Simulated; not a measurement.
Cell and atoms are relaxed with the symmetry kept. Start:

```
In Se
1.0
     3.96632    0.00051   -0.00134
     1.98200    3.43612   -0.00278
     0.01309    0.02221    9.38461
In Se
2 3
Direct
  0.33329 0.33407 0.80214
  0.66671 0.66593 0.19786
  0.00000 0.00000 0.00000
  0.33334 0.33179 0.34158
  0.66666 0.66821 0.65842
```

Level of theory: DFT PBE+D3(BJ), scalar-relativistic, plane waves, PAW.

Plane waves to 420 eV, a k mesh through Γ of 10×10×4 on the computed 5-atom cell and Gaussian smearing (0.10 eV); no spin polarisation.

Question: What does it relax to?

Answer: The volume doesn't move by more than 0.01 Å³/atom to 25.58 Å³/atom, and the energy changes by under 0.1 meV/atom. Final structure:
```yaml
crystal:
  lattice:
    - [3.96632, 0.00051, -0.00134]
    - [1.98200, 3.43612, -0.00278]
    - [0.01309, 0.02221, 9.38461]
  atoms:
    - { symbol: In, position: [0.33329, 0.33407, 0.80214] }
    - { symbol: In, position: [0.66671, 0.66593, 0.19786] }
    - { symbol: Se, position: [0.00000, 0.00000, 0.00000] }
    - { symbol: Se, position: [0.33334, 0.33179, 0.34158] }
    - { symbol: Se, position: [0.66666, 0.66821, 0.65842] }
```

A run of the PBE+D3(BJ) cell relaxation behind this (5 atoms in its input) took 3 min (wall time) on one thread of Arm Neoverse V1. The command was `dft run input.yaml --threads 1 --pin off --max-ram 2560MiB --backend cpu --events-out ev --progress --plain --runs-dir out`. The host was shared, so the time is rough. The program was a development build.
